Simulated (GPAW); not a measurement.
Crystal: SiC (Moissanite).

```
Si C
1.0
     3.07600    0.00000    0.00000
    -1.53800    2.66389    0.00000
     0.00000    0.00000    5.04800
Si C
2 2
Cartesian
  1.5380 0.8880 2.5240
  0.0000 1.7759 0.0000
  1.5380 0.8880 4.4675
  0.0000 1.7759 1.9435
```

| Property | Result |
| --- | --- |
| Program | GPAW 26.7.0 |
| Task | relaxation of cell and atoms |
| Functional | revPBE |
| Potentials or basis | the program's PAW data sets (release 1.2.1) made for this functional |
| Cutoff | 800 eV |
| Basis | pw |
| k mesh | 7 × 7 × 4 |
| Occupations | fermi-dirac, width 0.05 eV |
| Spin | no spin polarisation |

At the start: pressure 7.4 GPa; volume 10.34 Å³/atom.

**Question.** Where does the relaxation end?

**Answer.** Over 42 steps the energy falls by 17.2 meV/atom and the volume is 10.68 Å³/atom (+3.3 %); space group P6_3mc (No. 186, to 0.05 Å).

The path:
```
step  energy change (eV)  largest force (eV/Å)  pressure (GPa)  volume (Å³)
   1              0.0000                0.7734            7.44        41.36
   3             -0.0536                0.0695            4.75        41.80
   5             -0.0564                0.3718            2.55        42.22
   7             -0.0632                0.1857            2.17        42.29
   9             -0.0667                0.0520            1.55        42.41
  11             -0.0665                0.1400            1.14        42.49
  13             -0.0668                0.1248            1.10        42.50
  15             -0.0673                0.0986            1.03        42.51
  17             -0.0678                0.0640            0.93        42.53
  19             -0.0682                0.0179            0.77        42.56
  21             -0.0684                0.0332            0.53        42.61
  23             -0.0684                0.0319            0.52        42.61
  25             -0.0684                0.0290            0.51        42.62
  27             -0.0684                0.0247            0.49        42.62
  29             -0.0685                0.0189            0.46        42.63
  31             -0.0685                0.0106            0.42        42.64
  33             -0.0686                0.0001            0.35        42.65
  35             -0.0687                0.0104            0.24        42.67
  37             -0.0687                0.0157            0.10        42.70
  39             -0.0688                0.0107           -0.05        42.73
  41             -0.0688                0.0100           -0.05        42.73
  42             -0.0688                0.0092           -0.05        42.73
```

Final structure:
```yaml
crystal:
  lattice:
    - [3.10963, 0.00000, 0.00000]
    - [-1.55481, 2.69302, 0.00000]
    - [0.00000, 0.00000, 5.10269]
  atoms:
    - { symbol: Si, position: [0.66667, 0.33333, 0.50452] }
    - { symbol: Si, position: [0.33333, 0.66667, 0.00452] }
    - { symbol: C, position: [0.66667, 0.33333, 0.88048] }
    - { symbol: C, position: [0.33333, 0.66667, 0.38048] }
```

Caveat: the real-space grid changes only in steps as the cell moves.

Timing: the revPBE cell relaxation behind this (4 atoms in its input) took 7.1 min of wall time on one thread of Intel Xeon 6975P-C (Granite Rapids). The host was shared, so the time is rough.
